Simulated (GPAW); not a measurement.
Runs of GPAW 26.7.0 on Os. It takes space group P6_3/mmc (No. 194, hexagonal). Conventional cell: a = 2.734 Å, b = 2.734 Å, c = 4.320 Å, α = 90.00°, β = 90.00°, γ = 120.00°. Around Os (site symmetry -6m2) lie 12 Os at 2.68 to 2.73 Å. 

| task | level | potentials or basis | spin | cell | optimizer | fmax | max steps | band path | band points | gap on the mesh (eV) | pressure (GPa) | relaxed volume (Å³/atom) |
| --- | --- | --- | --- | --- | --- | --- | --- | --- | --- | --- | --- | --- |
| relaxation of cell and atoms | RPBE+D3(BJ) | the program's PAW data sets (release 1.2.1) made for this functional, pw | off | relaxed | LBFGS | 0.02 eV/Å | 40 | - | - | none | -0.1 | 12.91 |
| band structure | AM05 | PAW data sets generated in the run's folder for this functional, pw | SOC, no magnetisation | as given | - | - | - | GMKGALHA,LM,KH | 80 | - | -8.6 | - |
| relaxation of cell and atoms | BLYP+D4 | PAW data sets generated in the run's folder for this functional, pw | off | relaxed | BFGS | 0.01 eV/Å | 40 | - | - | none | 0.0 | 14.18 |
| relaxation of cell and atoms | mBEEF | GPAW PAW data sets (gpaw-data 1.2.1), pw | off | relaxed | LBFGS | 0.01 eV/Å | 40 | - | - | none | 0.0 | (a) |

Alike in all rows: k mesh 8 × 8 × 5; cutoff (eV) 600; smearing fermi-dirac 0.05 eV.

Problem. Fill in the values left out.

Solution. (a) 13.39.

Caveats: the real-space grid changes only in steps as the cell moves (some runs); pairwise dispersion overbinds metals, which lowers pressure and volume (some runs); spin-orbit coupling was added after a scalar SCF, so levels and gaps hold it while energy, forces, pressure and moments don't (some runs); this program's spin-orbit splittings come out too wide for heavy elements (some runs); the PAW data sets were made with another functional, which shifts forces and pressure a little (some runs).

A k mesh can miss the band edges, and rows without SOC leave out spin-orbit coupling on Os.

A gap of «none» marks a metal or a gap under the smearing width.

Runs at the PBE level aren't shown here.

Wall time of the runs with 2 atoms in the input: AM05 band structure, 50 s; RPBE+D3(BJ) cell relaxation, 55 s; BLYP+D4 cell relaxation, 56 s; mBEEF cell relaxation, 5.8 min. They ran on one thread of Arm Neoverse V1 or Arm Neoverse V2. This isn't a like-for-like benchmark. The hosts were shared with other jobs, which can slow a run.
